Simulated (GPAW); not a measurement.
KAlO3:

```
K Al O
1.0
     3.86701    0.00000    0.00000
     0.00000    3.86701    0.00000
     0.00000    0.00000    3.86701
K Al O
1 1 3
Cartesian
  0.0000 0.0000 0.0000
  1.9335 1.9335 1.9335
  0.0000 1.9335 1.9335
  1.9335 0.0000 1.9335
  1.9335 1.9335 0.0000
```

The cell comes from a database or a generator and needn't be the stable form of this composition.

- Program: GPAW 26.7.0
- Task: relaxation of cell and atoms
- Functional: PBEsol
- Dispersion: D3(BJ)
- Potentials or basis: PAW data sets generated in the run's folder for this functional
- Cutoff: 800 eV
- Basis: pw
- k mesh: 7 × 7 × 7
- Occupations: fermi-dirac, width 0.05 eV
- Spin: no spin polarisation

At the start: pressure -7.7 GPa; volume 11.57 Å³/atom.

Question: Where does the relaxation end?

Answer: Over 4 steps the energy falls by 17.6 meV/atom and the volume is 10.86 Å³/atom (-6.1 %); space group Pm-3m (No. 221, to 0.05 Å).

The path:
| step | energy change (eV) | largest force (eV/Å) | pressure (GPa) | volume (Å³) |
| --- | --- | --- | --- | --- |
| 1 | 0.0000 | 0.0000 | -7.69 | 57.83 |
| 2 | -0.0125 | 0.0000 | -7.19 | 57.55 |
| 3 | -0.0871 | 0.0000 | 0.70 | 54.01 |
| 4 | -0.0878 | 0.0000 | -0.05 | 54.29 |

Final structure:
```
CELL_PARAMETERS angstrom
3.78658 0.00000 0.00000
0.00000 3.78658 0.00000
0.00000 0.00000 3.78658
ATOMIC_POSITIONS crystal
K 0.00000 0.00000 0.00000
Al 0.50000 0.50000 0.50000
O 0.00000 0.50000 0.50000
O 0.50000 0.00000 0.50000
O 0.50000 0.50000 0.00000
```

Caveat: the real-space grid changes only in steps as the cell moves; pairwise dispersion overbinds metals, which lowers pressure and volume.

The PBEsol+D3(BJ) cell relaxation behind this (5 atoms in its input) took 82 s (wall time) on one thread of Arm Neoverse V2. The host was shared, so the time is rough.
